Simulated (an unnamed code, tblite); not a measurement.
Al$_{2}$Os: GFN1-xTB, run from Python

These are simulated results from tblite 0.8.0, not measurements. The cell began as a database structure and was relaxed with r2SCAN in plane waves (unnamed code). All runs are without spin polarisation.

Space group I4/mmm (No. 139), tetragonal; conventional cell a = 3.157 Å, c = 8.308 Å, 13.80 Å³ an atom. Around Al lie 5 Os at 2.60–2.81 Å and 5 Al at 2.68 Å; around Os lie 10 Al at 2.60–2.81 Å.

tblite solves periodic systems at the zone centre alone, so the script builds a cluster of 3×3×1 conventional cells (54 atoms), which folds in a coarse mesh of k points.

The script, run.py:

```python
import json
from ase import Atoms
from ase.build import make_supercell
from ase.units import Bohr, GPa, Hartree
from tblite.interface import Calculator

atoms = Atoms(['Al', 'Al', 'Os'],
              cell=[[-1.578526, 1.578526, 4.154027], [1.578526, -1.578526, 4.154027], [1.578526, 1.578526, -4.154027]],
              scaled_positions=[[0.3387, 0.3387, 0.0], [0.6613, 0.6613, 0.0], [-0.0, -0.0, -0.0]],
              pbc=True)
cluster = make_supercell(atoms, [[0, 3, 3], [3, 0, 3], [1, 1, 0]])
calc = Calculator('GFN1-xTB', cluster.numbers, cluster.positions / Bohr, lattice=cluster.cell[:] / Bohr, periodic=cluster.pbc)
calc.set('temperature', 0.02 / Hartree)
calc.set('max-iter', 150)
res = calc.singlepoint()
levels = res.get('orbital-energies') * Hartree
nv = round(res.get('orbital-occupations').sum() / 2)
cells = len(cluster) // len(atoms)
out = {'energy_per_cell': res.get('energy') * Hartree / cells, 'homo': levels[nv - 1], 'lumo': levels[nv],
       'stress': (-res.get('virial') * Hartree / cluster.get_volume() / GPa).tolist(), 'charges': res.get('charges')[:len(atoms)].tolist(), 'electrons': 2 * nv / cells}
json.dump(out, open('results.json', 'w'))
for key, value in out.items():
    print(key, value)
```

Command: `python run.py`.

The log:

```
------------------------------------------------------------
  cycle        total energy    energy error   density error
------------------------------------------------------------
      1     -88.65112510722  -8.8738481E+01   1.3601793E+00
      2     -89.18881134687  -5.3768624E-01   1.0504140E+00
      3     -96.37943037859  -7.1906190E+00   8.2172684E-01
      4     -106.2996981259  -9.9202677E+00   4.9551915E-02
      5     -106.3198759099  -2.0177784E-02   2.5110471E-02
      6     -106.1659399758   1.5393593E-01   5.3402255E-02
      7     -106.3212300856  -1.5529011E-01   4.2322137E-03
      8     -106.3213543125  -1.2422688E-04   3.8303829E-03
      9     -106.3218996210  -5.4530859E-04   2.0528599E-03
     10     -106.3221272651  -2.2764406E-04   1.4296449E-04
     11     -106.3221276944  -4.2926490E-07   6.8914850E-05
     12     -106.3221277554  -6.1055061E-08   6.5525690E-05
     13     -106.3221278525  -9.7064103E-08   3.1772500E-05
     14     -106.3221278053   4.7199478E-08   3.7430511E-05
     15     -106.3221278746  -6.9319043E-08   5.4362962E-06
------------------------------------------------------------

energy_per_cell -160.7318035848806
homo -11.41717742893115
lumo -10.817013262495863
stress [[28.462329139775107, 1.3281670566218524e-06, -8.217473768099448e-06], [1.328167056764005e-06, 28.462329139775388, -8.21747379769608e-06], [-8.21747376830271e-06, -8.217473797808763e-06, 28.41372366100539]]
charges [0.3041706314518012, 0.30417118128401033, -0.6082665543502793]
electrons 14.0
```

The cycle table is in hartree for the whole cluster, and the lines after it are in eV (the energy for one cell). The printed stress is in GPa and positive in compression, and the pressure is its mean diagonal.

GFN1-xTB gives a gap of 0.60 eV. On the same cell, plane-wave PBE (unnamed code, 12×12×12 k points and the special points) gives a gap of 0.30 eV and r2SCAN a gap of 0.46 eV; on shared hosts these took about 6.4 and 17 core-seconds on the 3-atom cell. Spin-orbit coupling, left out in all these runs, can cut or reorder the gap by tenths of an eV, up to about 1 eV with Pb or Bi. xTB was fitted to molecules, so gaps, charges and pressures of solids can be far off, and the gap also depends on the size of the cluster.

The same script was run on cells scaled at fixed shape and fractional coordinates:

```json
{"volume (Å³/atom)": "12.14", "energy (meV/atom)": "486.6", "pressure (GPa, positive in compression)": "71.11", "gap (eV)": "0.65"}
{"volume (Å³/atom)": "12.97", "energy (meV/atom)": "188.9", "pressure (GPa, positive in compression)": "45.75", "gap (eV)": "0.62"}
{"volume (Å³/atom)": "13.80", "energy (meV/atom)": "0.0", "pressure (GPa, positive in compression)": "28.45", "gap (eV)": "0.60"}
{"volume (Å³/atom)": "14.63", "energy (meV/atom)": "-114.1", "pressure (GPa, positive in compression)": "16.46", "gap (eV)": "0.58"}
{"volume (Å³/atom)": "15.46", "energy (meV/atom)": "-176.2", "pressure (GPa, positive in compression)": "8.06", "gap (eV)": "0.51"}
```

The minimum lies beyond the largest of these volumes.

xTB was fitted mostly to molecules, and a small cluster samples few k points, so gaps, pressures and kinks along a curve can be far from a solid's.

No spin-orbit coupling is included; it can move band edges with weight on the heavy atoms by tenths of an eV.
